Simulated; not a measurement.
# 1 layer of TaSe2: band edges up the ladder, part 2 of 3

Take 1 layer of TaSe2 out of the relaxed bulk and relax. Aim: the gap, band edges and levels at named points of 1 layer of TaSe2.

DFT PBE+D3(BJ), scalar-relativistic, plane waves, PAW. The steps go on from the part before. Steps at another level of theory say so in their titles or inputs.

## Step 5: The run at PBE+D3(BJ)

The input, input.yaml:

```yaml
crystal:
  lattice:
    - [3.4368536051, 0.0, 0.0]
    - [-1.7184268026, 2.9764025311, 0.0]
    - [0.0, 0.0, 32.7230718434]
  atoms:
    - { symbol: Se, position: [0.3333333333, 0.6666666667, 0.4486517142] }
    - { symbol: Ta, position: [0.6666666667, 0.3333333333, 0.5] }
    - { symbol: Se, position: [0.3333333333, 0.6666666667, 0.5513482858] }
  periodic: [true, true, false]
basis:
  ecutwfc: 420
kpoints:
  mp_grid: { grid: [15, 15, 1] }
  band_path:
    path:
      - [0.0, 0.0, 0.0]
      - [0.05, 0.0, 0.0]
      - [0.1, 0.0, 0.0]
      - [0.15, 0.0, 0.0]
      - [0.2, 0.0, 0.0]
      - [0.25, 0.0, 0.0]
      - [0.3, 0.0, 0.0]
      - [0.35, 0.0, 0.0]
      - [0.4, 0.0, 0.0]
      - [0.45, 0.0, 0.0]
      - [0.5, 0.0, 0.0]
      - [0.4833333333, 0.0333333333, 0.0]
      - [0.4666666667, 0.0666666667, 0.0]
      - [0.45, 0.1, 0.0]
      - [0.4333333333, 0.1333333333, 0.0]
      - [0.4166666667, 0.1666666667, 0.0]
      - [0.4, 0.2, 0.0]
      - [0.3833333333, 0.2333333333, 0.0]
      - [0.3666666667, 0.2666666667, 0.0]
      - [0.35, 0.3, 0.0]
      - [0.3333333333, 0.3333333333, 0.0]
      - [0.3, 0.3, 0.0]
      - [0.2666666667, 0.2666666667, 0.0]
      - [0.2333333333, 0.2333333333, 0.0]
      - [0.2, 0.2, 0.0]
      - [0.1666666667, 0.1666666667, 0.0]
      - [0.1333333333, 0.1333333333, 0.0]
      - [0.1, 0.1, 0.0]
      - [0.0666666667, 0.0666666667, 0.0]
      - [0.0333333333, 0.0333333333, 0.0]
    npoints: 1
hamiltonian:
  xc: pbe
  dispersion: d3bj
scf:
  occupations: { method: gaussian, width: 0.1 }
  n_extra_bands: 6
output:
  forces: true
  stress: true
  eigenvalues: true
  write_density: true
  write_potential: true
  elf: true
  volumetric_format: npy
```

Started as:

```bash
$ dft run input.yaml --threads 2 --pin off --max-ram 5120MiB --backend cpu --events-out ev --progress --plain --runs-dir out
```

What it wrote (excerpt; [...] marks lines left out):

```text
Warning: RAYON_NUM_THREADS=2 ignored (pool sized by the plan → 2); use --threads N
scf.n_extra_bands = 6 over 23 filled bands (N_el = 45.0): the run solves 29 bands
[...]
Pseudopotentials: kind: paw
Pseudopotential: Se, paw, valence charge 16, recommended cutoff 420 eV (normal), Se.paw
Pseudopotential: Ta, paw, valence charge 13, recommended cutoff 420 eV (normal), Ta.paw
Functional definition: PBE
[...]
Crystal: 3 atoms, lattice volume = 334.739 Å³
Basis set: ecut = 420 eV, 6529 PW (Γ), exchange–correlation on 48×48×450 points (8 copies of the dense FFT grid, shifted against one another)
[...]
WARN: The input density's exchange-correlation potential varies sharply where the density is thin. Do not read a vacuum level from v_tot or v_xc, or from such a field of the output density. On a cell that repeats whose density bears no net charge and no dipole along the vacuum's axis use [...]
Free energy (F): -20873.800561 eV
[...]
E sigma→0 (E₀):  -20873.793572 eV
Entropy (-TS):   -0.013978 eV (-4.659 meV/atom)
Fermi energy:    -5.349585 eV
[...]
--- Forces (eV/Å), atoms counted from 1 ---
  atom   1  Se    -0.00000000     0.00000000     0.00004243
  atom   2  Ta     0.00000000     0.00000000    -0.00000000
  atom   3  Se    -0.00000000     0.00000000    -0.00004243
[...]
--- 2D stress c σ (N/m, compression-positive) ---
        0.002486       0.000000       0.000000
       -0.000000       0.002486       0.000000
        0.000000       0.000000       0.000000
  P = ½ c Tr σ = 0.0025 N/m
--- Band table (eV; the first three rows and the last of 27) ---
[...]
  ° read free of the cell's end (the report's vacuum.weakly_bound_levels)
```

Run time: 22 s. Hardware: 2 threads of Intel Xeon at 2.70GHz, shared host; peak memory 0.66 GiB.

## Step 6: Relaxing again with PBE

The input, input.yaml:

```yaml
crystal:
  lattice:
    - [3.4368536051, 0.0, 0.0]
    - [-1.7184268026, 2.9764025311, 0.0]
    - [0.0, 0.0, 32.7230718434]
  atoms:
    - { symbol: Se, position: [0.3333333333, 0.6666666667, 0.4486517142] }
    - { symbol: Ta, position: [0.6666666667, 0.3333333333, 0.5] }
    - { symbol: Se, position: [0.3333333333, 0.6666666667, 0.5513482858] }
  periodic: [true, true, false]
basis:
  ecutwfc: 420
kpoints:
  mp_grid: { grid: [15, 15, 1] }
hamiltonian:
  xc: pbe
scf:
  occupations: { method: gaussian, width: 0.1 }
output:
  forces: true
  stress: true
  eigenvalues: true
  write_density: true
  write_potential: true
  elf: true
  volumetric_format: npy
relax:
  adjacent_minimum: "off"
  f_tol: 0.005
  max_steps: 50
  cell: { stress_2d_tol: 0.02 }
```

Started as:

```bash
$ dft run input.yaml --threads 2 --pin off --max-ram 5120MiB --backend cpu --events-out ev --progress --plain --runs-dir out
```

What it wrote:

```text
Warning: RAYON_NUM_THREADS=2 ignored (pool sized by the plan → 2); use --threads N
[... 9 set-up lines as earlier in the session ...]
Crystal: 3 atoms, lattice volume = 334.739 Å³
Basis set: ecut = 420 eV, 6529 PW (Γ), exchange–correlation on 48×48×450 points (8 copies of the dense FFT grid, shifted against one another)
Bands: 27, of which v1, the nominal top of the filled ones, is band 23 counted from 1 (22 counted from 0)
[... 2 set-up lines as earlier in the session ...]
k-points: 27 of 225 (time reversal used)
[... 8 set-up lines as earlier in the session ...]
SCF iter   1: F=—  HF=-20872.852142 eV  |F-HF|=—  |Δ(HF+E_count)|=         —  Δρ=2.00e-3  dr2=4.23e-2  ethr=1.77e-3  ⟨swp⟩=12.1  Hψ=4364  notcnv=0
preconditioner: auto → LDOS  [metal: Δε(μ)=0.061 eV  Ē_g=8.310 eV  σ=0.100 eV  W_gap=0.32  n_scr=20 (ndim 8)  ℏωp=8.4 eV  f_vac=0.783  D(μ)=2.81/eV (n_scr^D=12)  β→1.0]
SCF iter   2: F=—  HF=-20872.856850 eV  |F-HF|=—  |Δ(HF+E_count)|=   4.71e-3  Δρ=8.98e-4  dr2=4.40e-3  ethr=9.40e-5  ⟨swp⟩=3.0  Hψ=1597  notcnv=0  defer=4
SCF iter   3: F=—  HF=-20872.856514 eV  |F-HF|=—  |Δ(HF+E_count)|=   3.36e-4  Δρ=3.48e-4  dr2=1.25e-3  ethr=9.78e-6  ⟨swp⟩=3.0  Hψ=1321  notcnv=0  defer=4
SCF iter   4: F=—  HF=-20872.856470 eV  |F-HF|=—  |Δ(HF+E_count)|=   4.48e-5  Δρ=1.45e-4  dr2=2.37e-4  ethr=2.79e-6  ⟨swp⟩=2.9  Hψ=1140  notcnv=0  defer=4
SCF iter   5: F=—  HF=-20872.856476 eV  |F-HF|=—  |Δ(HF+E_count)|=   6.83e-6  Δρ=4.35e-5  dr2=1.76e-5  ethr=5.27e-7  ⟨swp⟩=2.5  Hψ=1115  notcnv=0  defer=4
SCF iter   6: F=—  HF=-20872.856344 eV  |F-HF|=—  |Δ(HF+E_count)|=   1.32e-4  Δρ=1.10e-5  dr2=1.11e-6  ethr=3.91e-8  ⟨swp⟩=3.7  Hψ=1548  notcnv=0  defer=4
SCF iter   7: F=-20872.856345 eV  HF=-20872.856345 eV  |F-HF|=1.10e-7  |Δ(HF+E_count)|=   5.89e-7  Δρ=2.92e-6  dr2=2.91e-8  ethr=2.22e-10  ⟨swp⟩=18.3  Hψ=8294  notcnv=0
SCF 1 converged in 7 iterations: F = -20872.856345 eV  dr2 = 2.91e-8
relax step   1: F+E_penalty+E_count = -20872.85634483 eV  Δ(F+E_penalty+E_count) = +0.000e0 eV  max|allowed force component| = 1.012e-1 eV/Å  Δτ_max = 0.0000 Å  P = +1.553 N/m  Ω = 334.739 Å³  fix = [c, alpha, beta]  reactions: c +0.000 N/m  (7 SCF iters, dr2 threshold 1.00e-7 eV, accepted)
Crystal: 3 atoms, lattice volume = 344.208 Å³
Basis set: ecut = 420 eV, 6703 PW (Γ), exchange–correlation on 48×48×450 points (8 copies of the dense FFT grid, shifted against one another)
[... 2 set-up lines as earlier in the session ...]
iter 1 solved again at ethr=3.49e-5 eV; its pass at ethr=3.10e-3 eV (dr2=1.57e-2 eV) is discarded
SCF iter   1: F=—  HF=-20872.866859 eV  |F-HF|=—  |Δ(HF+E_count)|=         —  Δρ=9.03e-4  dr2=1.59e-2  ethr=3.49e-5  ⟨swp⟩=2.3  Hψ=5236  notcnv=0
preconditioner: auto → LDOS  [metal: Δε(μ)=0.068 eV  Ē_g=8.155 eV  σ=0.100 eV  W_gap=0.37  n_scr=20 (ndim 8)  ℏωp=8.3 eV  f_vac=0.783  D(μ)=2.81/eV (n_scr^D=12)  β→1.0]
SCF iter   2: F=—  HF=-20872.864792 eV  |F-HF|=—  |Δ(HF+E_count)|=   2.07e-3  Δρ=6.16e-4  dr2=2.84e-3  ethr=3.49e-5  ⟨swp⟩=2.9  Hψ=1096  notcnv=0
SCF iter   3: F=—  HF=-20872.864373 eV  |F-HF|=—  |Δ(HF+E_count)|=   4.19e-4  Δρ=1.77e-4  dr2=3.28e-4  ethr=6.31e-6  ⟨swp⟩=3.0  Hψ=1160  notcnv=0
SCF iter   4: F=—  HF=-20872.864339 eV  |F-HF|=—  |Δ(HF+E_count)|=   3.43e-5  Δρ=6.44e-5  dr2=3.41e-5  ethr=7.30e-7  ⟨swp⟩=3.2  Hψ=1206  notcnv=0
SCF iter   5: F=—  HF=-20872.864202 eV  |F-HF|=—  |Δ(HF+E_count)|=   1.36e-4  Δρ=1.66e-5  dr2=1.62e-6  ethr=7.57e-8  ⟨swp⟩=3.2  Hψ=1298  notcnv=0
SCF iter   6: F=-20872.864204 eV  HF=-20872.864204 eV  |F-HF|=3.98e-7  |Δ(HF+E_count)|=   1.37e-6  Δρ=4.97e-6  dr2=9.11e-8  ethr=6.67e-10  ⟨swp⟩=20.6  Hψ=8405  notcnv=0
SCF 2 converged in 6 iterations: F = -20872.864204 eV  dr2 = 9.11e-8
  Residual-converged pass: ⟨swp⟩=1.0  Hψ=838  notcnv=0  max |occ|·‖R‖ = 7.1e-9 eV (tolerance 1.0e-8 eV)  dr2=9.11e-8  dr2_onsite=1.11e-9  max |Δocc| = 1.8e-13
relax step   2: F+E_penalty+E_count = -20872.86420425 eV  Δ(F+E_penalty+E_count) = -7.859e-3 eV  max|allowed force component| = 3.520e-2 eV/Å  Δτ_max = 0.0065 Å  P = -0.556 N/m  Ω = 344.208 Å³  energy of the carried Pulay correction = -2.966e-4 eV  fix = [c, alpha, beta]  reactions: c -0.000 N/m  (6 SCF iters, dr2 threshold 3.00e-7 eV, accepted)
Crystal: 3 atoms, lattice volume = 341.655 Å³
Basis set: ecut = 420 eV, 6679 PW (Γ), exchange–correlation on 48×48×450 points (8 copies of the dense FFT grid, shifted against one another)
iter 1 solved again at ethr=2.35e-6 eV; its pass at ethr=3.10e-3 eV (dr2=1.06e-3 eV) is discarded
SCF iter   1: F=—  HF=-20872.865912 eV  |F-HF|=—  |Δ(HF+E_count)|=         —  Δρ=2.35e-4  dr2=1.04e-3  ethr=2.35e-6  ⟨swp⟩=3.3  Hψ=4647  notcnv=0
preconditioner: auto → LDOS  [metal: Δε(μ)=0.059 eV  Ē_g=8.162 eV  σ=0.100 eV  W_gap=0.32  n_scr=20 (ndim 8)  ℏωp=8.3 eV  f_vac=0.782  D(μ)=2.79/eV (n_scr^D=12)  β→1.0]
SCF iter   2: F=—  HF=-20872.865770 eV  |F-HF|=—  |Δ(HF+E_count)|=   1.42e-4  Δρ=1.54e-4  dr2=1.74e-4  ethr=2.32e-6  ⟨swp⟩=2.6  Hψ=955  notcnv=0
SCF iter   3: F=—  HF=-20872.865621 eV  |F-HF|=—  |Δ(HF+E_count)|=   1.49e-4  Δρ=3.96e-5  dr2=1.77e-5  ethr=3.86e-7  ⟨swp⟩=3.1  Hψ=1158  notcnv=0
SCF iter   4: F=—  HF=-20872.865621 eV  |F-HF|=—  |Δ(HF+E_count)|=   1.14e-7  Δρ=1.41e-5  dr2=1.65e-6  ethr=3.93e-8  ⟨swp⟩=3.4  Hψ=1160  notcnv=0
SCF iter   5: F=-20872.865621 eV  HF=-20872.865621 eV  |F-HF|=1.72e-7  |Δ(HF+E_count)|=   1.56e-7  Δρ=3.67e-6  dr2=8.12e-8  ethr=6.67e-10  ⟨swp⟩=19.0  Hψ=7496  notcnv=0
SCF 3 converged in 5 iterations: F = -20872.865621 eV  dr2 = 8.12e-8
  Residual-converged pass: ⟨swp⟩=1.1  Hψ=839  notcnv=0  max |occ|·‖R‖ = 7.0e-9 eV (tolerance 1.0e-8 eV)  dr2=8.12e-8  dr2_onsite=1.31e-9  max |Δocc| = 1.8e-10
relax step   3: F+E_penalty+E_count = -20872.86562106 eV  Δ(F+E_penalty+E_count) = -1.417e-3 eV  max|allowed force component| = 3.486e-3 eV/Å  Δτ_max = 0.0020 Å  P = -0.022 N/m  Ω = 341.655 Å³  energy of the carried Pulay correction = -2.174e-4 eV  fix = [c, alpha, beta]  reactions: c -0.000 N/m  (5 SCF iters, dr2 threshold 3.00e-7 eV, accepted)
Crystal: 3 atoms, lattice volume = 341.586 Å³
iter 1 solved again at ethr=9.07e-9 eV; its pass at ethr=3.10e-3 eV (dr2=4.08e-6 eV) is discarded
SCF iter   1: F=—  HF=-20872.865661 eV  |F-HF|=—  |Δ(HF+E_count)|=         —  Δρ=1.71e-5  dr2=4.05e-6  ethr=9.07e-9  ⟨swp⟩=3.1  Hψ=4251  notcnv=0
preconditioner: auto → LDOS  [metal: Δε(μ)=0.059 eV  Ē_g=8.169 eV  σ=0.100 eV  W_gap=0.32  n_scr=20 (ndim 8)  ℏωp=8.3 eV  f_vac=0.783  D(μ)=2.79/eV (n_scr^D=12)  β→1.0]
SCF iter   2: F=—  HF=-20872.865624 eV  |F-HF|=—  |Δ(HF+E_count)|=   3.66e-5  Δρ=8.36e-6  dr2=2.39e-7  ethr=9.00e-9  ⟨swp⟩=2.6  Hψ=947  notcnv=0
SCF iter   3: F=—  HF=-20872.865624 eV  |F-HF|=—  |Δ(HF+E_count)|=   4.04e-7  Δρ=2.91e-6  dr2=9.95e-8  ethr=5.32e-10  ⟨swp⟩=3.2  Hψ=1236  notcnv=0
SCF iter   4: F=—  HF=-20872.865624 eV  |F-HF|=—  |Δ(HF+E_count)|=   7.80e-8  Δρ=1.32e-6  dr2=1.51e-8  ethr=2.21e-10  ⟨swp⟩=2.6  Hψ=966  notcnv=0
SCF iter   5: F=-20872.865624 eV  HF=-20872.865624 eV  |F-HF|=3.64e-9  |Δ(HF+E_count)|=   9.82e-9  Δρ=2.70e-7  dr2=5.87e-10  ethr=1.45e-12  ⟨swp⟩=11.5  Hψ=6098  notcnv=0
SCF 4 converged in 5 iterations: F = -20872.865624 eV  dr2 = 5.87e-10
relax step   4: F+E_penalty+E_count = -20872.86562449 eV  Δ(F+E_penalty+E_count) = -3.428e-6 eV  max|allowed force component| = 3.167e-3 eV/Å  Δτ_max = 0.0003 Å  P = +0.003 N/m  Ω = 341.586 Å³  energy of the carried Pulay correction = -2.153e-4 eV  fix = [c, alpha, beta]  reactions: c +0.000 N/m  (5 SCF iters, dr2 threshold 6.52e-10 eV, accepted)
[... 1 set-up line as earlier in the session ...]
iter 1 solved again at ethr=2.70e-7 eV; its pass at ethr=3.10e-3 eV (dr2=1.22e-4 eV) is discarded
SCF iter   1: F=—  HF=-20872.857346 eV  |F-HF|=—  |Δ(HF+E_count)|=         —  Δρ=2.32e-4  dr2=4.80e-6  ethr=2.70e-7  ⟨swp⟩=7.0  Hψ=7694  notcnv=0
SCF iter   2: F=—  HF=-20872.865870 eV  |F-HF|=—  |Δ(HF+E_count)|=   8.52e-3  Δρ=7.63e-6  dr2=1.34e-6  ethr=1.07e-8  ⟨swp⟩=4.4  Hψ=1454  notcnv=0
SCF iter   3: F=—  HF=-20872.865827 eV  |F-HF|=—  |Δ(HF+E_count)|=   4.27e-5  Δρ=5.34e-6  dr2=7.38e-8  ethr=2.97e-9  ⟨swp⟩=3.0  Hψ=1121  notcnv=0
SCF iter   4: F=—  HF=-20872.865854 eV  |F-HF|=—  |Δ(HF+E_count)|=   2.63e-5  Δρ=1.84e-6  dr2=1.90e-8  ethr=1.64e-10  ⟨swp⟩=4.3  Hψ=1761  notcnv=0
SCF iter   5: F=—  HF=-20872.865854 eV  |F-HF|=—  |Δ(HF+E_count)|=   5.30e-7  Δρ=2.77e-7  dr2=8.71e-10  ethr=4.23e-11  ⟨swp⟩=3.1  Hψ=1450  notcnv=0
SCF iter   6: F=—  HF=-20872.865854 eV  |F-HF|=—  |Δ(HF+E_count)|=   4.02e-8  Δρ=8.24e-8  dr2=5.47e-11  ethr=1.93e-12  ⟨swp⟩=4.4  Hψ=1723  notcnv=0
SCF iter   7: F=-20872.865854 eV  HF=-20872.865854 eV  |F-HF|=1.14e-9  |Δ(HF+E_count)|=  2.47e-10  Δρ=2.72e-8  dr2=1.60e-12  ethr=1.00e-12  ⟨swp⟩=13.4  Hψ=5631  notcnv=0
SCF 5 converged in 7 iterations: F = -20872.865854 eV  dr2 = 1.60e-12
relax step   5: F+E_penalty+E_count = -20872.86585424 eV  Δ(F+E_penalty+E_count) = -2.298e-4 eV  max|allowed force component| = 3.099e-3 eV/Å  Δτ_max = 0.0000 Å  P = +0.005 N/m  Ω = 341.586 Å³  fix = [c, alpha, beta]  reactions: c +0.000 N/m  stress off target by 5.09e-3 N/m on what of the cell is left free  SCF on the basis re-selected at this cell (its energy is not comparable with the rows above)  (7 SCF iters)
basis re-selected at this cell: Δ(F+E_penalty+E_count) = -2.298e-4 eV, ΔP = +0.002 N/m vs the last step (what re-selecting the basis moved, of the pressure what is left beyond the Pulay correction that the steps carried, after the strain that the cell walked since its last selection, with what the two solves' SCF thresholds leave and, on support functions, any second-order correction that the steps lacked; it is no measure of the basis error at this ecutwfc). This SCF's stress stands 5.09e-3 N/m from its target on what of the cell is left free (relax.cell.stress_2d_tol is 2.00e-2 N/m) and its largest allowed force component is 3.10e-3 eV/Å (relax.f_tol is 5.00e-3 eV/Å): within both
SCF converged after 7 iterations
Free energy (F): -20872.865854 eV
Harris-Foulkes:  -20872.865854 eV  (|F-HF|=1.14e-9)
Internal energy: -20872.851886 eV  (E = F + TS)
E sigma→0 (E₀):  -20872.858870 eV
Entropy (-TS):   -0.013968 eV (-4.656 meV/atom)
Fermi energy:    -5.378740 eV
--- Per-component energies (eV) ---
  E_band       = -1614.125453
  E_kinetic    = 602.548132
  E_local      = -118793.702137  (includes V_loc(G=0)·N_el)
  E_nonlocal   = -1177.531994
  E_hartree    = 58914.970957
  E_xc         = -427.047965
  E_vxc        = -400.594611  (∫ρ·V_xc dr)
  E_paw        = -12218.939794  (= ΣΔE_a)
  E_vpaw       = 325.214201  (= ΣTr[D̂ρ^β])
  E_aug_tail   = -0.001006  (compensation charges beyond the density's cutoff)
  E_ewald      = 52226.851922
  E_smearing   = -0.013968  (= −TS)
  E_closure    = -0.000000  (closes the sum)
  Σ components = -20872.865854   (vs F -20872.865854, Δ=0.00e0)
--- Forces (eV/Å), atoms counted from 1 ---
  atom   1  Se    -0.00000000     0.00000000    -0.00309861
  atom   2  Ta     0.00000000     0.00000000    -0.00000000
  atom   3  Se    -0.00000000     0.00000000     0.00309861
  max |Σ_I F_I| component: 3.47e-17 eV/Å
--- 2D stress c σ (N/m, compression-positive) ---
        0.005087      -0.000000      -0.000000
       -0.000000       0.005087       0.000000
       -0.000000       0.000000       0.000000
  P = ½ c Tr σ = 0.0051 N/m
--- Band table (eV; the first three rows and the last of 27) ---
  k-point 0: bands = ["-73.5130", "-52.5230", "-52.5230", "-52.5227", "-52.5227", "-52.4986", "-52.4986", "-52.4977", "-52.4977", "-52.4881", "-52.4861", "-39.9951", "-39.9356", "-39.9356", "-19.3599", "-18.1838", "-10.7799", "-7.3192", "-7.3192", "-6.9366", "-6.2717", "-6.2717", "-4.6816", "-2.2197", "-2.2197", "-2.1131", "-2.1131"]
  k-point 1: bands = ["-73.5127", "-52.5230", "-52.5229", "-52.5227", "-52.5226", "-52.4986", "-52.4986", "-52.4978", "-52.4977", "-52.4881", "-52.4861", "-39.9934", "-39.9440", "-39.9375", "-19.3057", "-18.1601", "-10.7065", "-7.5314", "-7.2703", "-7.0904", "-6.3760", "-6.2546", "-4.7224", "-2.3293", "-2.3266", "-2.1711", "-2.0972"]
  k-point 2: bands = ["-73.5118", "-52.5229", "-52.5227", "-52.5226", "-52.5223", "-52.4986", "-52.4986", "-52.4979", "-52.4978", "-52.4880", "-52.4859", "-39.9885", "-39.9677", "-39.9430", "-19.1486", "-18.0914", "-10.4959", "-8.0630", "-7.4527", "-7.1325", "-6.6404", "-6.3105", "-4.8787", "-2.6202", "-2.4476", "-2.3115", "-1.7883"]
  k-point 26: bands = ["-73.5048", "-52.5220", "-52.5215", "-52.5213", "-52.5213", "-52.4994", "-52.4987", "-52.4984", "-52.4983", "-52.4870", "-52.4849", "-40.0805", "-40.0557", "-39.9500", "-17.6252", "-17.4265", "-9.9214", "-9.9171", "-9.1171", "-8.6859", "-8.0929", "-7.0926", "-4.7188", "-3.2864", "-1.6745", "-1.2889", "-0.2123"]
--- Relaxed structure (4 steps of the walk, 4 accepted, 1 SCFs on fresh bases) ---
  F+E_penalty+E_count = -20872.86585424 eV   max|allowed force component| = 3.099e-3 eV/Å   (the final SCF, on the basis selected at the relaxed cell)
  cell:  # Å, volume = 341.5855 Å³
    - [3.471821381779888, 2.9161271743951156e-11, 2.585013957005953e-84]
    - [-1.7359106909151982, 3.006685514008794, -4.419413540361544e-84]
    - [2.4612511078980298e-83, -3.4377738562392856e-83, 32.7230718434]
  atoms:
    - { symbol: Se, position: [0.3333333333333333, 0.6666666666666667, 0.4488012430130784] }
    - { symbol: Ta, position: [0.6666666666666667, 0.3333333333333334, 0.5000000000000001] }
    - { symbol: Se, position: [0.3333333333333333, 0.6666666666666667, 0.5511987569869217] }
```

It took 88 s on 2 threads of Intel Xeon at 2.70GHz, shared host; peak memory 0.68 GiB.

Step by step:

| step | E - E(step 1) (eV/cell) | largest force component (eV/Å) | pressure (GPa) | volume (Å³) |
| --- | --- | --- | --- | --- |
| 1 | 0.0000 | 0.1012 | n/a | 334.74 |
| 2 | -0.0079 | 0.0352 | n/a | 344.21 |
| 3 | -0.0093 | 0.0035 | n/a | 341.65 |
| 4 | -0.0093 | 0.0032 | n/a | 341.59 |
| 5 | -0.0095 | 0.0031 | n/a | 341.59 |

Step 1 is the start. Step 5 repeats the geometry before it on a plane-wave basis chosen anew for that cell, so its energy need not be comparable with the rows above.

|  | before | after | change |
| --- | --- | --- | --- |
| a (Å) | 3.437 | 3.472 | +1.0 % |
| b (Å) | 3.437 | 3.472 | +1.0 % |
| shortest distance (Å) | 2.600 | 2.612 | +0.5 % |
| space group (0.01 Å) | P-6m2 | P-6m2 | same |

The run keeps the 12 symmetry operations of the start, so it could not have lowered the symmetry.

(Continued in part 3 of 3.)
